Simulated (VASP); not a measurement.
# C: an input that fails (relaxed cell and band gap)

C, Fd-3m (no. 227), 2 atoms in the cell.

INCAR:
```
PREC     = Accurate       # precision mode
ENCUT    = 600            # plane-wave cutoff, eV
EDIFF    = 1E-7           # SCF threshold, eV
ISMEAR   = 0              # smearing method
SIGMA    = 0.02           # smearing width, eV
LREAL    = False          # projectors in reciprocal space
LASPH    = True           # aspherical terms in the spheres
GGA_COMPAT= False        
ALGO     = Normal         # electronic algorithm
NELM     = 80             # most SCF steps
ISIF     = 3              # what is computed and relaxed
LWAVE    = False          # write WAVECAR
LCHARG   = False          # write CHGCAR
GGA      = LIBXC          # functional
LIBXC1   = GGA_X_PBEE   
LIBXC2   = GGA_C_PBE    
IBRION   = 2              # ionic algorithm
EDIFFG   = -0.005         # ionic threshold
NSW      = 20             # ionic steps
```

KPOINTS:
```
k-points
0
Gamma
  10 10 10
```

POSCAR:
```
C
1.0
    0.0000000000      1.7833700000      1.7833700000
    1.7833700000      0.0000000000      1.7833700000
    1.7833700000      1.7833700000      0.0000000000
C
2
Direct
    0.7500000000      0.7500000000      0.7500000000
    0.5000000000      0.5000000000      0.5000000000
```

Commands:
```
cat potpaw_PBE.64/C/POTCAR > POTCAR
mpirun -np 1 vasp_std > vasp.out
```

VASP stops with:
```
One of the selected functionals for Libxc does not exist. Either you mistyped the name or your installed version of Libxc is not recent enough to include this functional. ---->  I REFUSE TO CONTINUE WITH THIS SICK JOB ... BYE!!! <----
```

Cause: misspelt functional name under LIBXC1.

The VASP run behind this (2 atoms in its input) lasted 0.6 s of wall time on one MPI rank of AMD EPYC 7571. The host was shared with other jobs, which can slow a run.
